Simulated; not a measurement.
# Fe2O3 (Hematite) (R-3c): further runs

Runs on Fe2O3 (Hematite). Level: PBE. Tasks: single point.

Everything below comes from runs of the program. Logs are shortened: lines on timing, memory, paths and dates and some standing lists are left out, and cuts for length are marked.

### Step 1. The crystal as given

The structure is trigonal, space group R-3c (No. 167). Conventional cell: a = 5.038 Å, b = 5.038 Å, c = 13.772 Å, α = 90.00°, β = 90.00°, γ = 120.00°. Around Fe (site symmetry 3) lie 6 O at 1.95 to 2.12 Å. O (site symmetry 2) is surrounded by 4 Fe at 1.95 to 2.12 Å.

### Step 2. Single point, PBE, collinear spin, ferrimagnetic start

Contents of input.yaml:

```yaml
crystal:
  lattice:
    - [2.519, 1.4543453281, 4.5906666667]
    - [-2.519, 1.4543453281, 4.5906666667]
    - [0.0, -2.9086906562, 4.5906666667]
  atoms:
    - { symbol: Fe, position: [0.3553, 0.3553, 0.3553], spin: 3.0 }
    - { symbol: Fe, position: [0.1447, 0.1447, 0.1447], spin: -1.5 }
    - { symbol: Fe, position: [0.6447, 0.6447, 0.6447], spin: 3.0 }
    - { symbol: Fe, position: [0.8553, 0.8553, 0.8553], spin: -1.5 }
    - { symbol: O, position: [0.5559, 0.25, 0.9441] }
    - { symbol: O, position: [0.25, 0.9441, 0.5559] }
    - { symbol: O, position: [0.9441, 0.5559, 0.25] }
    - { symbol: O, position: [0.4441, 0.75, 0.0559] }
    - { symbol: O, position: [0.75, 0.0559, 0.4441] }
    - { symbol: O, position: [0.0559, 0.4441, 0.75] }
hamiltonian:
  xc: pbe
  pseudopotentials: { kind: paw }
magnetization:
  spin_polarized: true
kpoints:
  mp_grid: { grid: [7, 7, 7] }
scf:
  occupations: { method: fermi_dirac, width: 0.05 }
output:
  forces: true
  stress: true
  eigenvalues: true
  write_density: true
  write_potential: true
  elf: true
  volumetric_format: npy
```

Potentials or basis: built-in PAW.

Command:

```bash
dft run input.yaml --threads 4 --pin off --max-ram 11264MiB --backend cpu --events-out ev --progress --plain --runs-dir out
```

The log of the run:

```text
Warning: RAYON_NUM_THREADS=4 ignored (pool sized by the plan → 4); use --threads N
Engine: dft, x86_64-unknown-linux-gnu
Pseudopotentials: kind: paw
Pseudopotential: Fe, paw, valence charge 16, recommended cutoff 420 eV (normal), Fe.paw
Pseudopotential: O, paw, valence charge 6, recommended cutoff 420 eV (normal), O.paw
Functional definition: PBE
  parameter kappa = 0.804
  parameter beta = 0.06672455060314922
  exchange = pbe_x(kappa = kappa, mu = beta*pi^2/3)
  correlation = pbe_c(beta = beta)
Crystal: 10 atoms, lattice volume = 100.907 Å³
Basis set: ecut = 420 eV, 1947 PW (Γ), exchange–correlation on 80×80×80 points (8 copies of the dense FFT grid, shifted against one another)
Bands: 66, of which v1, the nominal top of the filled ones, is band 50 counted from 1 (49 counted from 0)
Symmetry: 6 space group operations
Space group: R-3 (ITA 148), of the structure as read, at distance tolerance 4.7e-5 Å
Magnetic group: BNS 148.17 (UNI 1247), of the structure as read, at distance tolerance 4.7e-5 Å
k-points: 60 of 343
Non-local potential: Fe, projectors of the file, l = 0: 3, l = 1: 2, l = 2: 3, l = 3: 1
Non-local potential: O, projectors of the file, l = 0: 2, l = 1: 2, l = 2: 1
PAW form: soft (Blöchl's): semilocal exchange-correlation on the pseudo side does not see the compensation charge
PAW one-centre angular grid: Fe, 590 points (default); XC on 64 Gauss nodes
PAW one-centre angular grid: O, 110 points (default); XC on 64 Gauss nodes
Initial density: superposition of atomic densities (chi_scale 0.1, normalization cell, long waves kept (reshape's long-wave potential 0.00 eV rms))
Starting moments: Σ|m| = 9 μB on 4 of 10 sites
Initial wavefunctions: pseudopotential atomic-orbital guess
Functional: x = pbe(κ = 0.804, μ = 0.2195149727645171), c = pbe(β = 0.06672455060314922)
SCF iter   1: F=—  HF=-21324.316780 eV  |F-HF|=—  |Δ(HF+E_count)|=         —  Δρ=1.52e-1 (↑1.14e-1 ↓1.52e-1)  dr2=1.11e1  dr2_m=1.37e1  M=0.089 μB ∫|m|=13.027 μB  β_m=0.30  ethr=3.10e-3  ⟨swp⟩=5.4  Hψ=24855  notcnv=0  defer=27
Mixer restart at iter 1: flushing history
preconditioner: auto → Kerker (q_TF=auto, 2.724 Å⁻¹)  [metal: Δε(μ)=0.091 eV  Ē_g=10.319 eV  σ=0.050 eV  W_gap=0.40  n_scr=32 (ndim 8)  ℏωp=30.5 eV  f_vac=0.000  D(μ)=2.20/eV (n_scr^D=14)]
spin=Collinear: Kerker preconditioning applied to the charge; magnetization (m = ρ↑ − ρ↓) channel mixes plain (no charge-response kernel on spin).
SCF iter   2: F=—  HF=-21325.104428 eV  |F-HF|=—  |Δ(HF+E_count)|=   7.88e-1  Δρ=1.14e-1 (↑1.04e-1 ↓1.14e-1)  dr2=1.70e0  dr2_m=1.06e1  M=0.010 μB ∫|m|=14.242 μB  β_m=0.65  ethr=3.10e-3  ⟨swp⟩=3.0  Hψ=15607  notcnv=0  defer=710
preconditioner: auto → Resta (q_TF=auto, 2.724 Å⁻¹)  ε∞=9.3  [insulator: Δε(μ)=0.280 eV  Ē_g=10.603 eV  σ=0.050 eV  W_gap=0.85  n_scr=32 (ndim 8)  ℏωp=30.5 eV  f_vac=0.000  D(μ)=0.34/eV (n_scr^D=0)  ε∞_Penn≈9.3]
spin=Collinear: Resta preconditioning applied to the charge; magnetization (m = ρ↑ − ρ↓) channel mixes plain (no charge-response kernel on spin).
SCF iter   3: F=—  HF=-21324.764526 eV  |F-HF|=—  |Δ(HF+E_count)|=   3.40e-1  Δρ=3.95e-2 (↑2.69e-2 ↓3.95e-2)  dr2=3.32e0  dr2_m=1.49e-1  M=0.002 μB ∫|m|=14.147 μB  β_m=0.63  ethr=1.70e-3  ⟨swp⟩=3.0  Hψ=13550  notcnv=0  defer=710
SCF iter   4: F=—  HF=-21324.472197 eV  |F-HF|=—  |Δ(HF+E_count)|=   2.92e-1  Δρ=4.84e-3 (↑3.67e-3 ↓4.84e-3)  dr2=5.12e-2  dr2_m=5.05e-3  M=-0.000 μB ∫|m|=15.025 μB  β_m=0.82  ethr=1.70e-3  ⟨swp⟩=3.3  Hψ=15949  notcnv=0  defer=701
SCF iter   5: F=—  HF=-21324.497849 eV  |F-HF|=—  |Δ(HF+E_count)|=   2.57e-2  Δρ=3.46e-3 (↑3.46e-3 ↓3.29e-3)  dr2=1.93e-2  dr2_m=3.94e-3  M=-0.000 μB ∫|m|=15.057 μB  β_m=0.83  ethr=5.12e-5  ⟨swp⟩=2.8  Hψ=13760  notcnv=0  defer=695
SCF iter   6: F=—  HF=-21324.499256 eV  |F-HF|=—  |Δ(HF+E_count)|=   1.41e-3  Δρ=1.92e-3 (↑1.92e-3 ↓1.18e-3)  dr2=1.63e-3  dr2_m=1.98e-3  M=0.000 μB ∫|m|=15.059 μB  β_m=0.84  ethr=1.93e-5  ⟨swp⟩=2.0  Hψ=14146  notcnv=0  defer=695
SCF iter   7: F=—  HF=-21324.499653 eV  |F-HF|=—  |Δ(HF+E_count)|=   3.97e-4  Δρ=7.61e-4 (↑7.03e-4 ↓7.61e-4)  dr2=1.68e-3  dr2_m=2.42e-5  M=0.000 μB ∫|m|=15.056 μB  β_m=0.75  ethr=1.63e-6  ⟨swp⟩=2.0  Hψ=13814  notcnv=0  defer=695
SCF iter   8: F=—  HF=-21324.499727 eV  |F-HF|=—  |Δ(HF+E_count)|=   7.39e-5  Δρ=3.70e-4 (↑3.70e-4 ↓3.70e-4)  dr2=1.93e-4  dr2_m=7.58e-5  M=0.000 μB ∫|m|=15.055 μB  β_m=0.87  ethr=1.63e-6  ⟨swp⟩=2.6  Hψ=12689  notcnv=0  defer=695
SCF iter   9: F=—  HF=-21324.499810 eV  |F-HF|=—  |Δ(HF+E_count)|=   8.24e-5  Δρ=1.08e-4 (↑1.08e-4 ↓9.40e-5)  dr2=4.03e-5  dr2_m=2.77e-6  M=0.000 μB ∫|m|=15.055 μB  β_m=0.92  ethr=1.93e-7  ⟨swp⟩=2.0  Hψ=10798  notcnv=0  defer=695
SCF iter  10: F=—  HF=-21324.499819 eV  |F-HF|=—  |Δ(HF+E_count)|=   8.95e-6  Δρ=3.64e-5 (↑3.64e-5 ↓2.40e-5)  dr2=3.57e-6  dr2_m=8.74e-8  M=-0.000 μB ∫|m|=15.058 μB  β_m=0.96  ethr=4.03e-8  ⟨swp⟩=2.0  Hψ=11192  notcnv=0  defer=695
SCF iter  11: F=—  HF=-21324.499820 eV  |F-HF|=—  |Δ(HF+E_count)|=   1.66e-6  Δρ=1.17e-5 (↑1.17e-5 ↓9.07e-6)  dr2=3.61e-7  dr2_m=1.48e-8  M=-0.000 μB ∫|m|=15.058 μB  β_m=0.96  ethr=3.57e-9  ⟨swp⟩=2.0  Hψ=10767  notcnv=0  defer=695
SCF iter  12: F=—  HF=-21324.499820 eV  |F-HF|=—  |Δ(HF+E_count)|=   8.97e-8  Δρ=7.97e-6 (↑7.97e-6 ↓3.92e-6)  dr2=1.41e-7  dr2_m=4.73e-9  M=0.000 μB ∫|m|=15.057 μB  β_m=0.96  ethr=3.61e-10  ⟨swp⟩=2.0  Hψ=13535  notcnv=0  defer=695
SCF iter  13: F=—  HF=-21324.499820 eV  |F-HF|=—  |Δ(HF+E_count)|=  1.24e-10  Δρ=3.03e-6 (↑1.78e-6 ↓3.03e-6)  dr2=2.20e-8  dr2_m=4.41e-10  M=0.000 μB ∫|m|=15.057 μB  β_m=0.89  ethr=1.41e-10  ⟨swp⟩=1.6  Hψ=8714  notcnv=0  defer=695
SCF iter  14: F=-21324.499820 eV  HF=-21324.499820 eV  |F-HF|=2.31e-8  |Δ(HF+E_count)|=  2.47e-10  Δρ=2.59e-6 (↑2.46e-6 ↓2.59e-6)  dr2=2.55e-8  dr2_m=1.13e-9  M=-0.000 μB ∫|m|=15.057 μB  ethr=2.20e-11  ⟨swp⟩=12.0  Hψ=49198  notcnv=0
SCF 1 converged in 14 iterations: F = -21324.499820 eV  dr2 = 2.55e-8
SCF converged after 14 iterations
Magnetization: -0.0000 μB (50.0000 up, 50.0000 down)
Absolute magnetization: 15.0628 μB (∫|ρ↑−ρ↓|, with the PAW one-centre terms)
Spin contamination: 7.9074 ħ² per cell (⟨S²⟩ above its minimum at these occupations)
Per-site moments (μB) at R_I (Å): [(3.348402409308404, 0.802588261669246), (-3.3484141482282297, 0.8025882616692461), (3.348402409308404, 0.8025882616692464), (-3.348414148228231, 0.8025882616692465), (4.8359568340728845e-6, 0.8025882616692465), (4.8359568338560856e-6, 0.8025882616692464), (4.835956834486716e-6, 0.8025882616692465), (4.8359568342267785e-6, 0.8025882616692461), (4.835956834021587e-6, 0.8025882616692461), (4.835956834588904e-6, 0.802588261669246)]
Free energy (F): -21324.499820 eV
Harris-Foulkes:  -21324.499820 eV  (|F-HF|=2.31e-8)
Internal energy: -21324.499208 eV  (E = F + TS)
E sigma→0 (E₀):  -21324.499514 eV
Entropy (-TS):   -0.000612 eV (-0.061 meV/atom)
Fermi energy:    11.468956 eV
--- Per-component energies (eV) ---
  E_band       = -1303.240020
  E_kinetic    = 2398.937379
  E_local      = -12141.377180  (includes V_loc(G=0)·N_el)
  E_nonlocal   = 1188.356115
  E_hartree    = 4904.442275
  E_xc         = -900.578498
  E_vxc        = -1153.900262  (∫ρ·V_xc dr)
  E_paw        = -6414.050220  (= ΣΔE_a)
  E_vpaw       = -1404.160631  (= ΣTr[D̂ρ^β])
  E_aug_tail   = 0.018559  (compensation charges beyond the density's cutoff)
  E_ewald      = -10360.247639
  E_smearing   = -0.000612  (= −TS)
  E_closure    = 0.000000  (closes the sum)
  Σ components = -21324.499820   (vs F -21324.499820, Δ=0.00e0)
--- Forces (eV/Å), atoms counted from 1 ---
  atom   1  Fe    -0.00000000    -0.00000000     0.19444401
  atom   2  Fe     0.00000000    -0.00000000    -0.19444406
  atom   3  Fe     0.00000000     0.00000000    -0.19444401
  atom   4  Fe    -0.00000000     0.00000000     0.19444406
  atom   5  O      0.11742314     0.20332849    -0.00004165
  atom   6  O      0.11737607    -0.20335567    -0.00004165
  atom   7  O     -0.23479921     0.00002717    -0.00004165
  atom   8  O     -0.11742314    -0.20332849     0.00004165
  atom   9  O     -0.11737607     0.20335567     0.00004165
  atom  10  O      0.23479921    -0.00002717     0.00004165
  max |Σ_I F_I| component: 2.78e-17 eV/Å
--- Stress (GPa, compression-positive) ---
       -2.223781       0.000000      -0.000000
       -0.000000      -2.223781       0.000000
       -0.000000       0.000000       0.445107
  P = ⅓ Tr σ = -1.3342 GPa (-13.342 kbar)
--- Band table (eV; the first three rows and the last of 120) ---
  k-point 0 ↑: bands = ["-78.8673", "-78.8634", "-74.5951", "-74.5904", "-44.9152", "-44.9115", "-44.8588", "-44.8588", "-44.8349", "-44.8349", "-40.7149", "-40.7149", "-40.7111", "-40.7059", "-40.6845", "-40.6845", "-8.3470", "-6.8134", "-6.7204", "-6.7204", "-6.6993", "-6.6993", "4.1095", "5.0964", "5.0964", "5.1345", "5.1345", "5.1529", "5.8899", "5.8899", "6.0475", "6.2936", "6.2936", "7.0043", "7.5379", "7.5379", "7.5430", "7.8938", "8.3464", "8.3464", "8.5960", "8.6256", "8.6256", "9.1693", "9.1693", "9.6282", "10.5050", "10.5050", "10.7968", "10.7968", "12.0032", "12.3287", "12.3643", "12.3643", "12.3792", "12.3792", "13.7096", "13.7096", "13.9764", "13.9764", "15.6236", "19.5536", "21.7859", "22.3748", "22.8629", "22.9731"]
  k-point 1 ↑: bands = ["-78.8671", "-78.8636", "-74.5949", "-74.5906", "-44.9151", "-44.9117", "-44.8591", "-44.8578", "-44.8358", "-44.8346", "-40.7154", "-40.7149", "-40.7097", "-40.7064", "-40.6854", "-40.6841", "-8.2697", "-6.8537", "-6.7540", "-6.7399", "-6.7134", "-6.6937", "4.1807", "4.9045", "5.0110", "5.1098", "5.2087", "5.2522", "5.9113", "5.9338", "6.0409", "6.2289", "6.4109", "7.1839", "7.2700", "7.5253", "7.7384", "7.9458", "8.2521", "8.3837", "8.5494", "8.6389", "8.7006", "9.1383", "9.1872", "9.5089", "10.3271", "10.5183", "10.7555", "10.9655", "12.0201", "12.1742", "12.2447", "12.3513", "12.4621", "12.5297", "13.6634", "13.7012", "13.9163", "13.9184", "16.0263", "19.8845", "21.4684", "21.8030", "22.2235", "22.5409"]
  k-point 2 ↑: bands = ["-78.8667", "-78.8641", "-74.5943", "-74.5912", "-44.9147", "-44.9123", "-44.8598", "-44.8554", "-44.8380", "-44.8338", "-40.7164", "-40.7145", "-40.7077", "-40.7064", "-40.6878", "-40.6831", "-8.0510", "-7.0535", "-6.7748", "-6.7637", "-6.7393", "-6.6983", "4.3101", "4.7826", "4.9027", "5.0886", "5.2777", "5.3395", "5.7813", "6.0176", "6.1227", "6.2958", "6.5968", "7.0314", "7.3613", "7.4529", "7.7645", "7.9327", "8.1768", "8.4035", "8.4739", "8.6937", "8.7762", "9.0614", "9.1801", "9.4561", "10.2786", "10.5327", "10.8096", "11.0392", "11.9636", "12.0612", "12.1834", "12.3017", "12.4875", "12.6612", "13.5293", "13.6884", "13.7760", "13.8458", "17.0198", "20.4836", "20.8035", "21.0942", "21.3860", "22.3422"]
  k-point 59 ↓: bands = ["-78.8671", "-78.8635", "-74.5949", "-74.5907", "-44.9152", "-44.9114", "-44.8591", "-44.8578", "-44.8357", "-44.8345", "-40.7155", "-40.7151", "-40.7100", "-40.7061", "-40.6854", "-40.6841", "-7.6587", "-7.5532", "-6.7995", "-6.7557", "-6.7071", "-6.6770", "4.8812", "4.9234", "5.1248", "5.3221", "5.4895", "5.6088", "5.6865", "5.7677", "5.8826", "6.0507", "6.3414", "6.5155", "7.6268", "7.6752", "7.7656", "7.8759", "8.0591", "8.3460", "8.5411", "8.6771", "8.7802", "8.9126", "8.9758", "9.0707", "10.4382", "10.5413", "10.7482", "10.8665", "11.9947", "12.0538", "12.1580", "12.2170", "12.6309", "12.6592", "13.5559", "13.5651", "13.7402", "13.8295", "18.2729", "18.5750", "21.8071", "21.9955", "22.3521", "22.6864"]
```

Run time: 23 s. Hardware: 4 threads of Intel Xeon Platinum 8259CL at 2.50GHz (Skylake/Cascade Lake), shared host; peak memory 0.95 GiB.

What came out:

```yaml
Free_energy: -21324.4998 eV
Pressure: -1.3 GPa
Largest_force: 0.235 eV/Å
Band_gap_on_the_k_mesh: 0.57 eV, indirect (least direct gap 0.59 eV)
Net_moment: 0.00 μB per cell
Absolute_moment: 15.06 μB per cell
Site_moments: Fe +3.35, -3.35; O +0.00 μB
```

Forces in eV/Å, atoms in the order of the input:
```
Fe   0.000  0.000  0.194
Fe   0.000  0.000 -0.194
Fe   0.000  0.000 -0.194
Fe   0.000  0.000  0.194
O    0.117  0.203  0.000
O    0.117 -0.203  0.000
O   -0.235  0.000  0.000
O   -0.117 -0.203  0.000
O   -0.117  0.203  0.000
O    0.235  0.000  0.000
```

Caveat: odd divisions of the mesh miss points on the zone boundary, where band edges often lie, so the gap on the mesh can be too wide; the pressure holds a Pulay correction of +0.7 GPa for the finite cutoff. A k mesh can miss the band edges.

[end of part 1 of 2]
